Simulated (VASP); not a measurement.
Crystal: CsMgPH12O10.

```
CELL_PARAMETERS angstrom
0.00000 5.06773 5.06773
5.06773 0.00000 5.06773
5.06773 5.06773 0.00000
ATOMIC_POSITIONS crystal
Cs 0.75000 0.75000 0.75000
Mg 0.00000 0.00000 0.00000
H 0.62270 0.26093 0.26093
H 0.26093 0.62270 0.26093
H 0.26093 0.26093 0.62270
H 0.26093 0.26093 0.85544
H 0.62270 0.26093 0.85544
H 0.26093 0.62270 0.85544
H 0.85544 0.26093 0.26093
H 0.85544 0.26093 0.62270
H 0.85544 0.62270 0.26093
H 0.26093 0.85544 0.26093
H 0.62270 0.85544 0.26093
H 0.26093 0.85544 0.62270
P 0.25000 0.25000 0.25000
O 0.79446 0.20554 0.20554
O 0.33909 0.33909 0.33909
O 0.20554 0.20554 0.79446
O 0.79446 0.20554 0.79446
O 0.20554 0.79446 0.20554
O 0.33909 0.33909 0.98272
O 0.20554 0.79446 0.79446
O 0.98272 0.33909 0.33909
O 0.79446 0.79446 0.20554
O 0.33909 0.98272 0.33909
```

The cell comes from a database or a generator and needn't be the stable form of this composition.

Base run:

```yaml
Program: VASP 6.6.1
Functional: r2SCAN
Potentials_or_basis: VASP PAW PBE potentials, release 64 (Cs_sv, Mg, H, P, O)
Cutoff: 520 eV
k_mesh: 4 × 4 × 4
Occupations: fermi-dirac, width 0.02 eV
Spin: no spin polarisation
```

Its results: band gap on the k mesh 5.22 eV, indirect (least direct gap 5.25 eV); pressure -4.0 GPa; largest force 0.703 eV/Å.

The run is repeated on the same cell with these changes: functional from r2SCAN to PBE; further incar settings from LREAL = Auto; ALGO = Normal; EDIFF = 1e-08; NBANDS = 62 to LREAL = Auto; ALGO = Fast; EDIFF = 1e-08; NBANDS = 62. What comes out?

Band gap on the k mesh 4.71 eV, indirect (least direct gap 4.74 eV); pressure -0.5 GPa; largest force 0.151 eV/Å.

Caveats: spin-orbit coupling is left out, which moves the levels of the heavy elements; the PAW data sets were made with another functional, which shifts forces and pressure a little (some runs).

A k mesh can miss the band edges.

Cost: of two timed runs behind this (inputs of 25 atoms), the shorter needed 2.4 min of wall time and the longer 6.5 min, on one MPI rank of Intel Xeon 6975P-C (Granite Rapids). Launch command: `mpirun -np 1 vasp_std > vasp.out`. The hosts were shared with other jobs.
